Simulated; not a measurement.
**BAs (F-43m): comparison of functionals at one structure**

The task is a comparison of functionals at one structure, for BAs (F-43m).

All numbers are computed with an electronic-structure code through its Python package. The levels of theory stand in the script.

**What was measured.**

“Basic Physical Properties of Cubic Boron Arsenide”, 2019, arxiv:1911.11281 reports, for a bulk crystal of BAs at 300 K: band gap 1.82 eV (indirect).

The runs below are set against these values where they give the same quantity.

## 1. Starting point

It takes space group F-43m (No. 216, cubic). Conventional cell: a = 4.777 Å, b = 4.777 Å, c = 4.777 Å, α = 90.00°, β = 90.00°, γ = 90.00°. Around B (site symmetry -43m) lie 4 As at 2.07 Å. Around As (site symmetry -43m) lie 4 B at 2.07 Å.

The script holds or builds the structure itself.

## 2. The script

xc_bas.py reads:

```python
# -*- coding: utf-8 -*-
import dft as az
import pandas as pd

crystal = (
    az.Lattice.of((0.0, 2.3885, 2.3885), (2.3885, 0.0, 2.3885), (2.3885, 2.3885, 0.0))
    .atom("B", (0.0, 0.0, 0.0))
    .atom("As", (0.25, 0.25, 0.25))
)

base = (
    crystal.calculation()
    .basis(420)
    .kpoints(mesh=(8, 8, 8))
    .occupations("Fixed")
    .pseudopotentials("paw")
    .band_table()
)

rows = []
for value in ["pbesol", "blyp", "pbe", "revpbe", "lda"]:
    r = base.functional(value).run().report
    rows.append((value, r["free_energy_ev"] / len(r["lattice"]["sites"]), r["n_iterations"], r["gap_by_band_count_ev"], r["n_kpoints"]))

table = pd.DataFrame(rows, columns=["functional", "F/atom (eV)", "iterations", "gap by band count (eV)", "k-points"])
print(table.round(5).to_string(index=False))
```

## 3. Running it

Started as:

```console
$ python xc_bas.py
```

The program printed:

```text
functional  F/atom (eV)  iterations  gap by band count (eV)  k-points
    pbesol  -2482.88236           6                 1.10075        29
      blyp  -2511.49293           6                 1.41711        29
       pbe  -2506.04905           6                 1.19719        29
    revpbe  -2508.52649           6                 1.21801        29
       lda  -2461.75849           6                 1.14374        29
```

It took 4.7 s on 1 thread of Arm Neoverse V2, shared host; peak memory 0.38 GiB.

## 4. Run by run

One row for each of the 5 runs:

```csv
run,functional,energy (eV/atom),gap on the mesh (eV),SCF cycles,CPU time (s)
1,pbesol,-2482.8824,1.10,6,0.76
2,blyp,-2511.4929,1.42,6,0.75
3,pbe,-2506.0490,1.20,6,0.76
4,revpbe,-2508.5265,1.22,6,0.77
5,lda,-2461.7585,1.14,6,0.66
```

Totals hang on method, basis and potentials, so only like runs compare.

## 5. What came out

| quantity | value |
| --- | --- |
| runs compared | 5 |
| gap on the mesh | 1.10 (pbesol) to 1.42 eV (blyp) |

The gap on the mesh runs from 1.10 eV (pbesol) to 1.42 eV (blyp). Measured gap of BAs: 1.82 eV (indirect; 300 K; “Basic Physical Properties of Cubic Boron Arsenide”, 2019, arxiv:1911.11281). This calculation gives 1.14 eV (-37.2 %). That is the last level (lda). The misses by level, with CPU time: pbesol -40 % (0.76 s); blyp -22 % (0.75 s); pbe -34 % (0.76 s); revpbe -33 % (0.77 s); lda -37 % (0.66 s). Semilocal functionals underestimate gaps, the main cause of their shortfall. The calculations hold no temperature or excitons, and read the gap on the mesh alone. Reading the output:
- Gaps and levels are Kohn-Sham values on a finite set of k-points, without spin-orbit coupling.
- Total energies of different functionals can't be compared; pressures, moments and gaps at this one structure can.
